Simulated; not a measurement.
**Point defect: N on a Te site in CdTe**

Computed with an electronic-structure code, DFT PBE, scalar-relativistic, plane waves, PAW. Run with 420 eV cutoff, 3×3×3 k-mesh, Gaussian smearing of 0.01 eV, collinear spin in charge 0 alone.

Host crystal, relaxed:

```cif
data_structure
_symmetry_space_group_name_H-M 'P 1'
_symmetry_Int_Tables_number 1
_cell_length_a 4.6805
_cell_length_b 4.6805
_cell_length_c 4.6805
_cell_angle_alpha 60.000
_cell_angle_beta 60.000
_cell_angle_gamma 60.000
_cell_volume 72.51
loop_
_atom_site_label
_atom_site_type_symbol
_atom_site_fract_x
_atom_site_fract_y
_atom_site_fract_z
_atom_site_occupancy
Cd1 Cd 0.00000 0.00000 0.00000 1
Te1 Te 0.75000 0.75000 0.75000 1
```

Supercell of 16 atoms, rows in host cell vectors: 0 -2 2; 0 0 2; -2 0 2. Atoms relax at the host's cell from a start displaced at random by 0.06 Å near the defect, so other minima may exist. The cell is small, so energies carry finite-size errors of tenths of an eV. The host's Kohn–Sham gap is 0.58 eV. Atoms are taken from and returned to the elements' standard states. Charged cells are corrected for image charges with the computed static dielectric tensor (mean 12.6) and aligned with the host's potential at far atoms (alignment terms reach 0.44 eV; the program doubts the alignment in some charges, where it is up to 0.44 eV). No band-filling term is added, and the Fermi level counts from the host's valence band top.

Spin-orbit coupling is left out, which matters for the bands and energies of heavy elements.

Defect: N on a Te site at (0.750, 0.750, 0.750) of the host cell.

(1) What is the formation energy of the neutral defect?

(2) Does the neutral defect carry a moment, and how do its surroundings relax?

(3) Charges 0, -1 were computed. Which is stable where in the gap?

## Answers

(1) 4.21 eV.

(2) It changes the cell's moment by 1.00 μB. The nearest neighbours before are 4 Cd at 2.87 Å; after relaxation the atoms near the site are 1 Cd at 2.23 Å, 2 Cd at 2.24 Å; the largest move is 0.91 Å.

(3) Among the charges computed the stable one is -1 at the valence band top and stays so across the gap. In charge -1 the cell has partly filled bands: a level of the defect may be part filled, the carrier may sit in the host's bands, or levels may cross between the k points, so transitions that involve it are doubtful. Levels between neighbouring charges: (0/-1) -0.17 eV.

Cost: 3 runs of about 110 core-minutes in all, on Intel Xeon 6975P-C (Granite Rapids) (shared hosts).